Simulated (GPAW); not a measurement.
Crystal: Ge.

```xyz
1
Lattice="1.3971 -2.6005 0.0000 1.3971 2.6005 0.0000 0.0000 0.0000 2.6982" Properties=species:S:1:pos:R:3 pbc="T T T"
Ge    1.3971    0.0000    0.0000
```

This isn't the form of Ge at room conditions, which is diamond.

* Program: GPAW 26.7.0
* Task: relaxation of cell and atoms
* Functional: PBEsol
* Dispersion: D3(BJ)+ATM
* Potentials or basis: PAW data sets generated in the run's folder for this functional
* Cutoff: 600 eV
* Basis: pw
* k mesh: 11 × 11 × 10
* Occupations: fermi-dirac, width 0.05 eV
* Spin: no spin polarisation

At the start: pressure -6.6 GPa; volume 19.61 Å³/atom.

Task: Where does the relaxation end?

Result: Over 7 steps the energy falls by 47.0 meV/atom and the volume is 17.75 Å³/atom (-9.5 %); space group Cmmm (No. 65, to 0.05 Å).

Step by step:
```csv
step,energy change (eV),largest force (eV/Å),pressure (GPa),volume (Å³)
1,0.0000,0.0000,-6.62,19.61
2,-0.0247,0.0000,-4.60,18.94
3,-0.0443,0.0000,0.89,17.59
4,-0.0453,0.0000,0.25,17.72
5,-0.0465,0.0000,-0.33,17.82
6,-0.0468,0.0000,-0.20,17.79
7,-0.0470,0.0000,0.01,17.75
```

Final structure:
```cif
data_structure
_symmetry_space_group_name_H-M 'P 1'
_symmetry_Int_Tables_number 1
_cell_length_a 2.8016
_cell_length_b 2.8016
_cell_length_c 2.6396
_cell_angle_alpha 90.000
_cell_angle_beta 90.000
_cell_angle_gamma 121.055
_cell_volume 17.75
loop_
_atom_site_label
_atom_site_type_symbol
_atom_site_fract_x
_atom_site_fract_y
_atom_site_fract_z
_atom_site_occupancy
Ge1 Ge 0.50000 0.50000 0.00000 1
```

Caveat: the real-space grid changes only in steps as the cell moves; pairwise dispersion overbinds metals, which lowers pressure and volume.

The GPAW run behind this needed 1.8 min of wall time on one thread of Arm Neoverse V1. The host was shared with other jobs.
